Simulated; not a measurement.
Runs of the program on LaTe. Symmetry: Pm-3m, No. 221, cubic system. Conventional cell: a = 3.936 Å, b = 3.936 Å, c = 3.936 Å, α = 90.00°, β = 90.00°, γ = 90.00°. La (site symmetry m-3m) has 8 Te at 3.41 Å as nearest neighbours. Te (site symmetry m-3m) has 8 La at 3.41 Å as nearest neighbours. The cell comes from a database or a generator and needn't be the stable form of this composition.

```csv
level,gap on the mesh (eV),pressure (GPa),relaxed volume (Å³/atom)
r2SCAN,none,0.0,30.77
r2SCAN+D3(BJ)+ATM,none,0.0,(b)
r2SCAN+D4,none,0.0,30.40
r2SCAN+rVV10,none,0.0,(a)
r2SCAN+D3(BJ),none,0.0,30.13
```

Alike in all rows: task relaxation of cell and atoms; potentials or basis built-in PAW; no spin polarisation; cell relaxed; k mesh 7 × 7 × 7; cutoff (eV) 500; smearing fermi-dirac 0.05 eV.

**Question.** Estimate the missing entries.

**Answer.** (a) 30.25; (b) 30.27.

Caveats: the magnetic or orbital state may not be the lowest; the plane-wave basis is chosen anew once the cell has moved, so the energies of steps on either side of that aren't comparable; the PAW data sets come from PBE, with cores solved anew for the run's functional, which leaves a small shift of forces and pressure; pairwise dispersion overbinds metals, which lowers pressure and volume (some runs).

A k mesh can miss the band edges, and the runs leave out spin-orbit coupling on La, Te.

A gap of «none» marks a metal or a gap under the smearing width.

Not every run made on this cell is shown here.

Timing: 5 timed runs behind this (inputs of 2 atoms) needed 9.3 to 17 s of wall time each (median 9.8 s), on 2 threads of Arm Neoverse V1. Among them: r2SCAN+D4 cell relaxation, 9.3 s; r2SCAN+D3(BJ) cell relaxation, 9.4 s; r2SCAN cell relaxation, 9.8 s. The times give a sense of scale, and aren't a controlled comparison. The hosts were shared, so the times are rough. The program was a development build.
